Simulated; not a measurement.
BaO2 (I4/mmm) from a database structure, relaxed with r2SCAN in a PAW code. It is tetragonal, I4/mmm (No. 139); a = 3.810 Å, c = 6.856 Å in the conventional setting, 16.59 Å³ an atom. Around Ba lie 10 O at 2.69–2.79 Å; around O lie 1 O at 1.48 Å and 5 Ba at 2.69–2.79 Å.

The axes x, y and z are those of this cell:
```
Ba O
1.0
    -1.90521    1.90521    3.42808
     1.90521   -1.90521    3.42808
     1.90521    1.90521   -3.42808
Ba O
1 2
Direct
  0.00000 0.00000 0.00000
  0.39205 0.39205 0.00000
  0.60795 0.60795 0.00000
```

Unstrained: With PBE the gap is 2.271 eV and direct, at M. r2SCAN gives a direct gap of 2.691 eV at M. The HSE06 gap is direct at M: 3.817 eV. Meshes: PBE 10×10×10, r2SCAN 10×10×10, HSE06 6×6×6. Strains are changes of length per length. After each strain the atoms were relaxed again with r2SCAN within the symmetry that the strain leaves, so tilts or polar shifts that break it weren't tested; points keep the names that they have in the unstrained zone. Calculated for a static, non-magnetic cell.

Q: Apply isotropic -5.95 % on every length. How far does the gap move, against the unstrained cell?

A: PBE: the gap goes from 2.271 to 2.204 eV (-0.067 eV). r2SCAN: the gap goes from 2.691 to 2.671 eV (-0.020 eV). HSE06: the gap goes from 3.817 to 3.788 eV (-0.029 eV). The r2SCAN energy rises by 161.4 meV an atom.

Q: Apply isotropic +5.9 % on every length. How far does the gap move, against the unstrained cell?

A: PBE: the gap goes from 2.271 to 2.199 eV (-0.072 eV). r2SCAN: the gap goes from 2.691 to 2.586 eV (-0.105 eV). HSE06: the gap goes from 3.817 to 3.693 eV (-0.124 eV). The r2SCAN energy rises by 101.6 meV an atom.

Q: Estimate what biaxial -4.57 % in x and y, z held does to the gap.

A: PBE: the gap goes from 2.271 to 2.431 eV (+0.160 eV). r2SCAN: the gap goes from 2.691 to 2.895 eV (+0.204 eV). HSE06: the gap goes from 3.817 to 4.015 eV (+0.198 eV). The r2SCAN energy rises by 54.0 meV an atom.

Q: Estimate what uniaxial +0.42 % along x, other directions held does to the gap.

A: PBE: the gap goes from 2.271 to 2.259 eV (-0.012 eV). r2SCAN: the gap goes from 2.691 to 2.678 eV (-0.013 eV). HSE06: the gap goes from 3.817 to 3.803 eV (-0.014 eV). The r2SCAN energy rises by 0.1 meV an atom.

Spin-orbit coupling is left out.

The meshes of the hybrids are coarse, so their gaps aren't converged to the digits shown.

Wall-clock times with 3 atoms in the input: PBE single point (5 runs), 2.2 to 4.5 s each; r2SCAN single point (5 runs), 4.8 to 8.1 s each; HSE06 single point (5 runs), 72 to 97 s each. They ran on 4 threads of Arm Neoverse V2. Launch command: `dft run input.yaml --threads 4 --pin off --max-ram 4608MiB --backend cpu --events-out ev --progress --plain --runs-dir out`. Each time covers all that its run computed. The hosts were shared with other jobs. The program was a development build.
